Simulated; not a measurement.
# PtSe2 (Sudovikovite): the effect of functional

PtSe2 (Sudovikovite):

```
Pt Se
1.0
     3.67367    0.00000    0.00000
    -1.83683    3.18149    0.00000
     0.00000    0.00000    4.99359
Pt Se
1 2
Direct
  0.00000 0.00000 0.00000
  0.66667 0.33333 0.75000
  0.33333 0.66667 0.25000
```

The cell isn't the ideal one: volume scaled by 0.96.

Alike in all runs:

| Property | Result |
| --- | --- |
| Program | unnamed code |
| Task | single point |
| Potentials or basis | all-electron LAPW, scalar-relativistic |
| Cutoff | 303 eV (chosen from the basis error) |
| Basis error allowed | 0.002 eV/atom |
| k mesh | 8 × 8 × 5 |
| Occupations | fermi-dirac, width 0.05 eV |
| Spin | no spin polarisation |

Problem. One run gave: pressure 11.5 GPa; largest force 0.92 eV/Å. Which functional did it use?
A. LDA
B. PBEsol
C. r2SCAN

Solution. C.

```tsv
functional	pressure (GPa)	largest force (eV/Å)
LDA	5.5	0.74
PBEsol	8.3	0.89
r2SCAN	11.5	0.92
```

Wall times with 3 atoms in the input: LDA single point, 14 s; PBEsol single point, 15 s; r2SCAN single point, 18 s. They ran on 2 threads of Intel Xeon Platinum 8375C (Ice Lake). This isn't a like-for-like benchmark. The hosts were shared with other jobs. The program was a development build.
